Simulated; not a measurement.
TiAu (Pmma); volume scaled by 0.9.

```xyz
4
Lattice="4.4558 0.0000 0.0000 0.0000 2.8532 0.0000 0.0000 0.0000 4.7768" Properties=species:S:1:pos:R:3 pbc="T T T"
Ti    1.1140    0.0000    3.9179
Ti    3.3419    0.0000    0.8589
Au    1.1140    1.4266    1.5482
Au    3.3419    1.4266    3.2286
```

The reference geometry is a structure from the Materials Project; nothing is relaxed.

Settings: PBE, 6×10×6 k mesh, Fermi–Dirac smearing of 0.03 eV. PAW means the program on its default frozen-core files. Site moments are integrated in spheres about the atoms. Start moments (μB): Ti1 1, Ti2 1.

The self-consistent cycle went as follows.

```
iteration  Harris–Foulkes energy less the last (meV)  density residual (eV)  M (μB)  ∫|m| (μB)
        1                                  -9681.078                1.0e+02  0.1558     0.3662
        2                                  -3588.313                2.5e+01  0.4177     0.5134
        3                                     10.586                1.4e+00  0.9209     0.9266
        4                                     56.468                1.9e-01  1.1224     1.1325
        5                                      3.545                4.2e-02  1.2128     1.2273
        6                                      3.201                1.0e-02  1.3570     1.3771
        7                                      0.447                1.2e-03  1.4414     1.4640
        8                                      0.062                4.3e-04  1.4913     1.5162
        9                                     -0.006                6.9e-05  1.5072     1.5329
       10                                      0.000                3.4e-06  1.5131     1.5390
       11                                      0.000                1.2e-07  1.5121     1.5380
       12                                      0.000                1.4e-08  1.5128     1.5387
       13                                      0.000                5.1e-10  1.5128     1.5387
```

Site moments (μB): Ti1 0.59, Ti2 0.59, Au3 0.03, Au4 0.03. Cell moment 1.51 μB.

Spin–orbit coupling is left out although heavy atoms are present. The magnetic state is the one that this cell and start allow. It needn't be the compound's measured order, which may need a larger cell or be absent.

The run behind this (4 atoms in its input) took 22 s (wall time) on 2 threads of Arm Neoverse V2, with a peak memory of 0.61 GiB. The command was `dft run input.yaml --threads 2 --pin off --max-ram 6144MiB --backend cpu --events-out ev --progress --plain --runs-dir out`. The host was shared, so the time is rough. The program was a development build.
